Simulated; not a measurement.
Calculated gradients around a point defect for K2Te with Na replacing K

Defect: Na replacing K, neutral cell, 24 atoms; a supercell of K2Te (antifluorite type, Fm-3m) built from a Materials Project structure (computed, not necessarily an observed phase), with all atoms left at the host's positions.

Space group F-43m (No. 216); a = 16.3648 Å.

| site | Wyckoff | site symmetry | x | y | z |
| --- | --- | --- | --- | --- | --- |
| Na | 4d | -43m | 0.7500 | 0.7500 | 0.7500 |
| K2 | 24f | 2.mm | 0.0000 | 0.7500 | 0.0000 |
| K8 | 4c | -43m | 0.2500 | 0.2500 | 0.2500 |
| K9 | 4a | -43m | 0.5000 | 0.0000 | 0.5000 |
| K10 | 24g | 2.mm | 0.7500 | 0.0000 | 0.7500 |
| K16 | 4b | -43m | 0.0000 | 0.5000 | 0.0000 |
| Te17 | 16e | .3m | 0.3750 | 0.1250 | 0.3750 |
| Te20 | 16e | .3m | 0.8750 | 0.8750 | 0.6250 |

One atom of each set is listed; the run and its k-mesh use a cell of 24 atoms with edges of 11.57, 11.57, 11.57 Å.

Computed with an electronic-structure code: DFT, PBE, plane waves and PAW, scalar-relativistic, 420 eV cutoff, Γ-centred 2×2×2 k-points, Fermi–Dirac smearing 0.01 eV.

C_Q = eQV_zz/h, which is 24.18 MHz for Q = 1 b and V_zz = 10²¹ V/m²; η = (V_xx − V_yy)/V_zz.

Moments used: Q(23Na) = 104.0 mb; Q(39K) = 60.30 mb. A dash for C_Q marks nuclei without such a moment.

**Question.** List the sites by distance from the defect with their parameters.

**Answer.** The run is not spin-polarised.

| site | atoms alike | distance (Å) | to the next image (Å) | V_zz (10²¹ V/m²) | η | C_Q (MHz) |
| --- | --- | --- | --- | --- | --- | --- |
| Na | 1 | 0.00 | 11.57 | 0.00 | – | 0 |
| Te20 | 4 | 3.54 | 8.92 | 6.34 | 0.00 | – |
| K10 | 6 | 4.09 | 9.15 | -0.10 | 0.57 | -0.148 |
| K2 | 6 | 5.79 | 5.79 | 0.033 | 0.24 | 0.048 |
| Te17 | 4 | 6.78 | 6.78 | -0.019 | 0.00 | – |
| K9 | 1 | 7.09 | 7.09 | 0.00 | – | 0 |
| K16 | 1 | 7.09 | 7.09 | 0.00 | – | 0 |
| K8 | 1 | 8.18 | 8.18 | 0.00 | – | 0 |

In the pure host every site is cubic and has no gradient, so all of these come from the defect and its images; values under about 0.05 can also be numerical noise.

The impurity has 4 Te at 3.54 Å, 6 K at 4.09 Å.

The defect repeats with the cell of 24 atoms, so it feels its images. K2, Te17, K9, K16 and K8 lie about as near to a second image as to the first, so V_zz and η there (zeros too) aren't those beside a lone defect. Without spin–orbit coupling the gradients at and beside Te can be off by some per cent, at some sites by more. The neighbours have not yet relaxed around the defect (largest force 0.23 eV/Å), so a real crystal will differ.

The run took 54 s of wall time (54 s of CPU time) and 1.5 GiB at its peak, on 1 thread of Arm Neoverse V2 (aarch64; 8 cores open to the job, memory cap 3.0 GiB, no GPU), a shared host with a load of 0.5 a core.
